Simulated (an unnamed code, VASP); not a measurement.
HgSe: VASP beside the unnamed code

```
Hg Se
1.0
     0.00000    3.03900    3.03900
     3.03900    0.00000    3.03900
     3.03900    3.03900    0.00000
Hg Se
1 1
Direct
  0.00000 0.00000 0.00000
  0.75000 0.75000 0.75000
```

Alike in both runs: functional PBEsol; k mesh 6 × 6 × 6; occupations fermi-dirac, width 0.1 eV; non-collinear spin, spin-orbit coupling.

|  | VASP | unnamed code |
| --- | --- | --- |
| version | VASP 6.6.1 | unnamed code |
| potentials or method | VASP PAW PBE potentials, release 64 (Hg, Se), cutoff 520 eV | all-electron LAPW, relativistic spinors |
| task | single point | band structure |

The unnamed code gave:

| Quantity | Value |
| --- | --- |
| gap on the k mesh at the Fermi level (eV) | none |
| pressure (GPa) | 1.0 |
| net moment per atom (μB) | 0.00 |

Problem. What did VASP give for the same quantities?

Solution. gap on the k mesh at the Fermi level (eV): none; pressure (GPa): 1.5; net moment per atom (μB): 0.00.

A gap of «none» marks a metal or a gap that the smearing closes. The unnamed code ran all-electron here, so the differences hold the error of VASP's frozen core and of both bases.

Caveats: the PAW data sets were made with another functional, which shifts forces and pressure a little (VASP); the k mesh is thin for a metal, which can move the energy by tens of meV per atom (unnamed code).

Run times:

- unnamed code: 82 s of wall time on 1 thread of an AMD EPYC 7R13 (Zen 3), started by `dft run input.yaml --threads 1 --pin off --max-ram 2560MiB --backend cpu --events-out ev --progress --plain --runs-dir out`.

Each run was timed once on a host shared with other jobs, which can slow it. A run may also have computed things that aren't shown. The unnamed code was a development build. These times show the scale of the cost.
